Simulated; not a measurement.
Space group Pm-3m (No. 221). a = 4.807 Å, b = 4.807 Å, c = 4.807 Å, α = 90.00°, β = 90.00°, γ = 90.00°
| atom | site | symmetry | x | y | z |
| --- | --- | --- | --- | --- | --- |
| Y | 1a | m-3m | 0.0000 | 0.0000 | 0.0000 |
| Pb | 3c | 4/mm.m | 0.0000 | 0.5000 | 0.5000 |

Equation of state of this YPb3 structure (not necessarily the ground state), with shape and atoms relaxed at each volume where symmetry leaves them free. It has no gap at any of these volumes. These are results of an electronic-structure code, DFT PBEsol, scalar-relativistic, plane waves, PAW, not measurements.

Cutoff 420 eV; k points 10×10×10 on the computed 4-atom cell (Γ-centred); Gaussian smearing, width 0.10 eV; no spin polarisation.

| V (Å³/atom) | E − E(largest V) (meV/atom) | P (GPa) |
| --- | --- | --- |
| 26.105 | 3.58 | 4.05 |
| 26.938 | -11.56 | 1.85 |
| 27.771 | -16.12 | 0.00 |
| 28.604 | -11.80 | -1.57 |
| 29.437 | 0.00 | -2.89 |

Problem. Fit a third-order Birch–Murnaghan equation to E(V).

Solution. V0 = 27.76 Å³/atom, B0 = 57 GPa, B0' = 4.8.

Spin-orbit coupling is left out, which matters for the bands of heavy elements.

Cost: 5 runs of about 1.5 core-minutes in all, on Arm Neoverse V2 (shared hosts).